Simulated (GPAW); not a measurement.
Mn3AgN in GPAW: the effect of functional

Mn3AgN:

```
Ag Mn N
1.0
     4.01950    0.00000    0.00000
     0.00000    4.01950    0.00000
     0.00000    0.00000    4.01950
Ag Mn N
1 3 1
Direct
  0.00000 0.00000 0.00000
  0.50000 0.50000 0.00000
  0.50000 0.00000 0.50000
  0.00000 0.50000 0.50000
  0.50000 0.50000 0.50000
```

Alike in all runs:

| Property | Result |
| --- | --- |
| Program | GPAW 26.7.0 |
| Task | band structure |
| Cutoff | 800 eV |
| Basis | pw |
| k mesh | 5 × 5 × 5 |
| Occupations | fermi-dirac, width 0.05 eV |
| Spin | collinear spin, ferromagnetic start |
| Starting moments | [0.0, 4.0, 4.0, 4.0, 0.0] μB |

```csv
functional,potentials or basis,pressure (GPa),moment (μB)
LDA,the program's PAW data sets (release 1.2.1) made for this functional,?,?
PBE,GPAW PAW data sets (gpaw-data 1.2.1),-2.3,9.80
PBEsol,PAW data sets generated in the run's folder for this functional,-10.0,9.66
RPBE,the program's PAW data sets (release 1.2.1) made for this functional,3.7,10.01
```

What does the run with functional LDA give?

Pressure -17.9 GPa; moment 9.33 μB.

Caveats: only a ferromagnetic start was run, and an antiferromagnetic order may lie lower in energy.

Wall-clock times with 5 atoms in the input: LDA band structure, 10 min; PBE band structure, 11 min; RPBE band structure, 11 min; PBEsol band structure, 11 min. They ran on one thread of Arm Neoverse V1. The times give a sense of scale, and aren't a controlled comparison. The hosts were shared with other jobs.
